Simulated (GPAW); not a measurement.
A run of GPAW 26.7.0 is set up as follows.

The input run.py:

```python
from ase import Atoms
from ase.eos import EquationOfState
from ase.io import Trajectory
from ase.units import GPa
from gpaw import GPAW, PW

atoms = Atoms(['Ba', 'Fe', 'O', 'O', 'O'],
              cell=[[4.02, 0.0, 0.0],
                    [0.0, 4.02, 0.0],
                    [0.0, 0.0, 4.02]],
              scaled_positions=[[0.0, 0.0, 0.0],
                                [0.5, 0.5, 0.5],
                                [0.5, 0.0, 0.5],
                                [0.0, 0.5, 0.5],
                                [0.5, 0.5, 0.0]],
              pbc=True)
atoms.set_initial_magnetic_moments([0.0, 3.0, 0.0, 0.0, 0.0])

traj = Trajectory('eos.traj', 'w')
volumes, energies = [], []
for x in [0.94, 0.96, 0.98, 1.0, 1.02, 1.04, 1.06]:
    a = atoms.copy()
    a.set_cell(atoms.cell * x**(1 / 3), scale_atoms=True)
    calc = GPAW(mode=PW(800),
                xc='LDA',
                kpts={'size': (6, 6, 6), 'gamma': True},
                occupations={'name': 'fermi-dirac', 'width': 0.05},
                nbands=33,
                convergence={'density': 1e-05, 'energy': 1e-05},
                maxiter=150,
                txt=f'eos-{x:.2f}.txt')
    a.calc = calc
    energies.append(a.get_potential_energy(force_consistent=True))
    volumes.append(a.get_volume())
    p = -a.get_stress()[:3].mean() / GPa
    calc.write(f'eos-{x:.2f}.gpw')
    traj.write(a)
    print(f'{x:.2f} {volumes[-1]:10.4f} A^3 {energies[-1]:14.6f} eV {p:9.3f} GPa', flush=True)

v0, e0, B = EquationOfState(volumes, energies, eos='birchmurnaghan').fit()
print(f'V0 = {v0:.4f} A^3, E0 = {e0:.6f} eV, B0 = {B / GPa:.2f} GPa')
```

Potentials or basis: the program's PAW data sets (release 1.2.1) made for this functional, pw.

Command:

```bash
$ OMP_NUM_THREADS=1 python run.py
```

(1) Predict the bulk modulus.

(2) Estimate the equilibrium volume.

## Answers

(1) 156 GPa (rough).

(2) 11.45 Å³/atom (rough: see the caveat).

Caveat: the minimum lies near or beyond the end of the volumes run.

The LDA equation of state behind this (5 atoms in its input) took 12 min of wall time on one thread of Arm Neoverse V2. The host was shared with other jobs.
